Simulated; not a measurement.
The system is MnAu.

```xyz
2
Lattice="3.1887 0.0000 0.0000 0.0000 3.1887 0.0000 0.0000 0.0000 3.3099" Properties=species:S:1:pos:R:3 pbc="T T T"
Au    0.0000    0.0000    0.0000
Mn    1.5944    1.5944    1.6549
```

The cell comes from a database or a generator and needn't be the stable form of this composition.

Base run:

| Quantity | Value |
| --- | --- |
| Program | unnamed code |
| Functional | PBEsol |
| Potentials or basis | built-in PAW |
| Cutoff | 420 eV (not typed: the program's choice for these potentials) |
| k mesh | 7 × 7 × 7 |
| Occupations | fermi-dirac, width 0.05 eV |
| Spin | collinear spin, ferromagnetic start |
| Starting moments | [0.0, 8.0] μB |
| Fixed moment | 8 μB |

Its results: pressure 46.9 GPa; site moments Au +1.45; Mn +5.13 μB.

After a change of settings the same cell gave: pressure 10.2 GPa; site moments Au +0.60; Mn +4.68 μB. Which change was it?
A. fixed moment from 8 μB to 1 μB; moments at the start from [0.0, 8.0] to [0.0, 1.0]
B. fixed moment from 8 μB to 3 μB; moments at the start from [0.0, 8.0] to [0.0, 3.0]
C. fixed moment from 8 μB to 6 μB; moments at the start from [0.0, 8.0] to [0.0, 6.0]
D. fixed moment from 8 μB to 4 μB; moments at the start from [0.0, 8.0] to [0.0, 4.0]

C.

Caveats: the total moment is fixed, so each spin has its own Fermi level; the PAW data sets come from PBE, with cores solved anew for the run's functional, which leaves a small shift of forces and pressure; the thresholds are loose for stress; the pressure on the cell as given is tens of GPa (some runs).

Time and hardware: 7 timed runs behind this (PBEsol single point; inputs of 2 atoms) took 3.1 to 5.5 s of wall time each (median 4.2 s), on 2 threads of Arm Neoverse V1. Launch command: `dft run input.yaml --threads 2 --pin off --max-ram 5632MiB --backend cpu --events-out ev --progress --plain --runs-dir out`. The hosts were shared, so the times are rough. The program was a development build.
